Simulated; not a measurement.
Runs of the program on NbC (Niobocarbide). The structure is cubic, space group Fm-3m (No. 225). The conventional cell has a = 4.469 Å, b = 4.469 Å, c = 4.469 Å, α = 90.00°, β = 90.00°, γ = 90.00°. Around Nb (site symmetry m-3m) lie 6 C at 2.23 Å. C (site symmetry m-3m) has 6 Nb at 2.23 Å as nearest neighbours.

```tsv
task	level	cell	pressure (GPa)
band structure	RPBE	as given	(b)
single point	PBE	strain = 0.0	3.2
band structure	LDA	as given	(a)
band structure	PBEsol	as given	-4.2
band structure	revPBE	as given	5.9
```

Alike in all rows: potentials or basis all-electron LAPW, scalar-relativistic; no spin polarisation; k mesh 10 × 10 × 10; cutoff (eV) 288; smearing fermi-dirac 0.05 eV; basis error allowed 0.001 eV/atom.

Fill in the values left out.

(a) -9.0; (b) 6.9.

Cost: 5 timed runs behind this (inputs of 2 atoms) needed 8.5 to 12 s of wall time each (median 12 s), on one thread of Arm Neoverse V1. The hosts were shared, so the times are rough. The program was a development build.
